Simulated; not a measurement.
**What is wrong with this input? (SnAu5)**

Someone meant to compute SnAu5 with PBEsol, plane waves and PAW and wrote this input.

```yaml
crystal:
  lattice:
    - [2.5459997064, 1.4699336158, 4.77767]
    - [-2.5459997064, 1.4699336158, 4.77767]
    - [0.0, -2.9398672317, 4.77767]
  atoms:
    - { symbol: Sn, position: [0.0, 0.0, 0.0] }
    - { symbol: Au, position: [0.6693, 0.6693, 0.6693] }
    - { symbol: Au, position: [0.3307, 0.3307, 0.3307] }
    - { symbol: Au, position: [0.5, 0.17365, 0.82635] }
    - { symbol: Au, position: [0.82635, 0.5, 0.17365] }
    - { symbol: Au, position: [0.17365, 0.82635, 0.5] }
basis:
  ecutwfc: 420
kpoints:
  mp_grid: { grid: [12, 12, 12] }
hamiltonian:
  xc: pbesol
scf:
  occupations: { method: gaussian, width: 0.1 }
  max_iter: 12
  convergence: { dr2_threshold: "1e-19 eV" }
output:
  forces: true
  stress: true
  eigenvalues: true
```

Command:

```bash
dft run input.yaml --threads 1 --pin off --max-ram 2560MiB --backend cpu --events-out ev --progress --plain --runs-dir out
```

From the log (HF is the Harris–Foulkes energy, dr2 the density residual in eV):

```text
Pseudopotential: Sn, paw, valence charge 14, recommended cutoff 420 eV (normal)
Pseudopotential: Au, paw, valence charge 19, recommended cutoff 420 eV (normal)
Crystal: 6 atoms, lattice volume = 107.281 Å³
Basis set: ecut = 420 eV, 2121 PW (Γ), exchange–correlation on 80×80×80 points (8 copies of the dense FFT grid, shifted against one another)
Bands: 66, of which v1, the nominal top of the filled ones, is band 55 counted from 1 (54 counted from 0)
Symmetry: 6 space group operations
Space group: R32 (ITA 155), of the structure as read, at distance tolerance 4.8e-5 Å
k-points: 189 of 1728 (time reversal used)
PAW frozen core: Sn, regenerated for the run's functional, and the local potential with it (the file was generated under x = pbe(κ = 0.804, μ = 0.2195), c = pbe(β = 0.0667))
PAW frozen core: Au, regenerated for the run's functional, and the local potential with it (the file was generated under x = pbe(κ = 0.804, μ = 0.2195), c = pbe(β = 0.0667))
Initial density: superposition of atomic densities, corrected by the library's trained network
SCF iter   1: HF=-70985.608168 eV  Δρ=5.36e-3  dr2=2.40e-2
SCF iter   2: HF=-70985.603572 eV  Δρ=2.54e-3  dr2=4.79e-3
SCF iter   3: HF=-70985.602440 eV  Δρ=5.62e-4  dr2=3.38e-4
SCF iter   4: HF=-70985.602392 eV  Δρ=1.18e-4  dr2=4.02e-5
   ...
SCF iter  10: HF=-70985.602378 eV  Δρ=1.01e-7  dr2=1.66e-11
SCF iter  11: HF=-70985.602378 eV  Δρ=3.24e-8  dr2=1.01e-12
SCF iter  12: HF=-70985.602378 eV  Δρ=8.30e-9  dr2=7.36e-14
Error: did not converge after 12 iterations: dr2 = 7.36e-14 (threshold 1.00e-19), under the density mixer `msr1`, which `scf.mixing.algorithm: auto` chose by the deck's other keys (type `scf.mixing.algorithm: msr1` to keep it); raise `scf.max_iter`, which need not help a stalled SCF …
```

**Question.** What is the cause?
A. An SCF threshold too tight for the iterations allowed
B. An atom left out of the cell, with fixed occupations
C. Starting moments far too small
D. A smearing that washes the moments out
E. A charge on a gapped cell under fixed occupations

**Answer.** A. The residual can't fall so far within the iterations allowed. The cure is the default threshold.

The change to the input:

```diff
 scf:
-  max_iter: 12
-  convergence: { dr2_threshold: "1e-19 eV" }
```

Result of the mended run: a pressure of -0.03 GPa, a largest force of 0.079 eV/Å, no gap.

The mended run took 3.7 min on 1 thread of AMD EPYC 7R43 64-Core Processor (Zen 3), on a shared host, peak memory 1.1 GiB.